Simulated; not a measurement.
NbRu:

```
Ru Nb
1.0
     3.00000    0.00000    0.00000
     0.00000    3.00000    0.00000
     0.00000    0.00000    3.38000
Ru Nb
1 1
Direct
  0.50000 0.50000 0.50000
  0.00000 0.00000 0.00000
```

```yaml
Program: an electronic-structure code
Task: relaxation of cell and atoms
Functional: HSE03
Potentials_or_basis: built-in PAW
Cutoff: "420 eV (not typed: the program's choice for these potentials)"
k_mesh: 5 × 5 × 4
Occupations: fermi-dirac, width 0.05 eV
Spin: no spin polarisation
```

At the start: volume 15.21 Å³/atom.

How do energy, volume and symmetry change on relaxing?

It ends after 5 steps and the volume is 15.53 Å³/atom (+2.1 %); space group P4/mmm (No. 123, to 0.05 Å).

The path:
```tsv
step	energy change (eV)	largest force (eV/Å)	volume (Å³)
1	0.0000	0.0000	30.42
2	-0.0192	0.0000	31.10
3	-0.0193	0.0000	31.07
4	-0.0193	0.0000	31.06
5	-0.0195	0.0000	31.06
```

Final structure:
```
Ru Nb
1.0
     3.00071    0.00000    0.00000
     0.00000    3.00071    0.00000
     0.00000    0.00000    3.44954
Ru Nb
1 1
Direct
  0.50000 0.50000 0.50000
  0.00000 0.00000 0.00000
```

Caveat: the k mesh is coarse (spacing up to 0.46 Å⁻¹), so the values aren't converged, least of all with exact exchange; the plane-wave basis is chosen anew once the cell has moved, so the energies of steps on either side of that aren't comparable; the PAW data sets come from PBE, with cores solved anew for the run's functional, which leaves a small shift of forces and pressure.

Cost: the HSE03 cell relaxation behind this (2 atoms in its input) took 66 s of wall time on one NVIDIA H100 GPU, with 2 threads of AMD EPYC 7R13 (Zen 3). The host was shared with other jobs. The program was a development build.
